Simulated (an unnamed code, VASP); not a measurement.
# One calculation of BiSe, two programs

```xyz
2
Lattice="0.0000 3.0344 3.0344 3.0344 0.0000 3.0344 3.0344 3.0344 0.0000" Properties=species:S:1:pos:R:3 pbc="T T T"
Bi    0.0000    0.0000    0.0000
Se    3.0344    3.0344    3.0344
```

Change from the starting cell: volume scaled by 1.04.

Alike in both runs: task single point; functional PBE; k mesh 8 × 8 × 8; occupations fermi-dirac, width 0.05 eV; no spin polarisation.

|  | VASP | unnamed code |
| --- | --- | --- |
| version | VASP 6.6.1 | unnamed code |
| potentials or method | VASP PAW PBE potentials, release 64 (Bi_d, Se) | unnamed-code PAW |
| plane-wave cutoff (eV) | 520 | 420 |
| valence electrons in the cell | 21 | 31 |

```csv
,VASP,unnamed code,unnamed code less VASP
gap on the k mesh at the Fermi level (eV),none,none,-
pressure (GPa),2.9,2.9,+0.01
```

A gap of «none» marks a metal or a gap that the smearing closes. The functional is the same, so the differences come from potentials, cutoffs and numerics. The two sets of potentials don't hold the same shells in valence.

Caveats: spin-orbit coupling is left out, which moves the levels of the heavy elements.

Cost of the runs:

|  | VASP | unnamed code |
| --- | --- | --- |
| wall time | not given | 1.6 s |
| run on | 1 core | 1 thread |
| processor | Intel Xeon Platinum 8488C (Sapphire Rapids) | Intel Xeon at 2.3 GHz |
| launch command | `mpirun -np 1 vasp_std > vasp.out` | `dft run input.yaml --threads 1 --pin off --max-ram 3584MiB --backend cpu --events-out ev --progress --plain --runs-dir out` |

Each time is that of a single run on a host shared with other jobs, which can slow it. A run may also have computed things that aren't shown. The unnamed code was a development build. These times show the scale of the cost.
